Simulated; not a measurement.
All numbers below come from DFT PBE, scalar-relativistic, plane waves, PAW.

Cutoff 420 eV; k points 10×10×10 on the computed 4-atom cell (Γ-centred); Gaussian smearing, width 0.10 eV; no spin polarisation.

```
Ba Pb
1.0
     2.78553   -5.87708    0.00000
     2.78553    5.87708    0.00000
     0.00000    0.00000    4.74207
Ba Pb
2 2
Direct
  0.84440 0.15560 0.75000
  0.15560 0.84440 0.25000
  0.56106 0.43894 0.75000
  0.43894 0.56106 0.25000
```

(1) Is this geometry at equilibrium? Which atom feels the largest force?

(2) Give all forces and the stress.

Spin–orbit coupling is left out, which can shift energies with elements as heavy as these.

## Answers

(1) It isn't. Atom 3 (Pb) feels (0.00, -2.09, 0.00) eV/Å, 2.090 eV/Å in size, and symmetry-related atoms feel the same size.

(2)
| atom | Fx | Fy | Fz |
| --- | --- | --- | --- |
| Ba1 | 0.000 | -0.920 | 0.000 |
| Ba2 | 0.000 | 0.920 | 0.000 |
| Pb3 | 0.000 | -2.090 | 0.000 |
| Pb4 | 0.000 | 2.090 | 0.000 |
Stress (GPa, compression positive):
```
-0.31  0.00  0.00
 0.00  8.26  0.00
 0.00  0.00  6.97
```

The PBE single point behind this (4 atoms in its input) needed 2.4 min of wall time on one thread (processor not recorded). Launch command: `dft run input.yaml --threads 1 --pin off --max-ram 1331MiB --backend cpu --events-out ev --progress --plain --runs-dir out`. The program was a development build.
